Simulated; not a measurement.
# CsTiS2, space group R3m: a convergence test of the plane-wave cutoff

Computed with an electronic-structure code through its Python package.

The script, `run_ecut.py`:
```python
'''Convergence of CsTiS2 with the plane-wave cutoff.'''

import csv

import dft as az
import numpy as np

config = {
    'mesh': (8, 8, 8),
    'smearing': 'fermi_dirac',
    'smearing_width': 0.1,
}

vectors = np.array([
    [1.865076, 1.076802, 7.964775],
    [-1.865076, 1.076802, 7.964775],
    [0.0, -2.153604, 7.964775],
])
cell = (
    az.Lattice.of(vectors)
    .atom('Cs', (0.16684, 0.16684, 0.16684))
    .atom('Ti', (0.997521, 0.997521, 0.997521))
    .atom('S', (0.387463, 0.387463, 0.387463))
    .atom('S', (0.608176, 0.608176, 0.608176))
)

model = cell.calculation()
model = model.functional(az.Functional.PBESOL).kpoints(mesh=config['mesh'])
model = model.occupations(config['smearing'], width=config['smearing_width'])
model = model.stress()

rows = []
for value in [250, 300, 350, 400, 450]:
    rep = model.basis(value).run(threads=1, pin='off').report
    rows.append((value, rep['free_energy_ev'] / len(rep['lattice']['sites']), rep['n_iterations'], sum(rep['stress_gpa'][i][i] for i in range(3)) / 3, rep['n_pw']))

with open('ecut.csv', 'w', newline='') as handle:
    writer = csv.writer(handle)
    writer.writerow(['cutoff (eV)', 'F/atom (eV)', 'iterations', 'P (GPa)', 'plane waves'])
    writer.writerows([round(v, 5) if isinstance(v, float) else v for v in row] for row in rows)

# the last row is the reference
for row in rows[:-1]:
    shift = 1000 * (row[1] - rows[-1][1])
    print(f'{row[0]}: {shift:+.2f} meV/atom' + ('  (within 1 meV)' if abs(shift) < 1 else ''))
```

```console
$ python run_ecut.py
DeckWarning: basis.ecutwfc = 250 eV is below the records' recommended 420 eV, and the density's cutoff is lower with it unless basis.ecutrho_ratio is high enough to keep the records' density cutoff: compare with a run at a higher cutoff
DeckWarning: basis.ecutwfc = 300 eV is below the records' recommended 420 eV, and the density's cutoff is lower with it unless basis.ecutrho_ratio is high enough to keep the records' density cutoff: compare with a run at a higher cutoff
DeckWarning: basis.ecutwfc = 350 eV is below the records' recommended 420 eV, and the density's cutoff is lower with it unless basis.ecutrho_ratio is high enough to keep the records' density cutoff: compare with a run at a higher cutoff
DeckWarning: basis.ecutwfc = 400 eV is below the records' recommended 420 eV, and the density's cutoff is lower with it unless basis.ecutrho_ratio is high enough to keep the records' density cutoff: compare with a run at a higher cutoff
250: +304.03 meV/atom
300: +42.87 meV/atom
350: +3.53 meV/atom
400: +0.16 meV/atom  (within 1 meV)
```
(Warnings from the package without file and line.)

`ecut.csv`, as written:
```csv
cutoff (eV),F/atom (eV),iterations,P (GPa),plane waves
250,-2458.39146,8,-3.95443,867
300,-2458.65263,8,-3.90524,1115
350,-2458.69196,8,-3.91589,1423
400,-2458.69533,8,-3.91444,1711
450,-2458.69549,8,-3.91613,2079
```

From 400 eV on it stays within 1 meV an atom of the value at 450 eV; the first row (250 eV) is off by 304.0 meV and the last but one by 0.16 meV. The energy falls steadily, as expected when plane waves are added. The pressure moves from -3.95 to -3.92 GPa (the program's stress holds a Pulay correction, so it settles early).

Reading the output:
- Spin is left out of this run.
- The mesh is modest for a metal, so energies can be off by several to tens of meV an atom and pressures by half a GPa or more; differences at equal mesh fare better.
- Pressure is positive in compression.
- The structure comes from a database of computed cells and needn't be a stable or known phase.
- Shifts are counted from the last row, which is itself no proven limit.
- Run time: 14 s on 1 thread of AMD EPYC 9R45 96-Core Processor (Zen 5), on a shared host, peak memory 0.54 GiB.
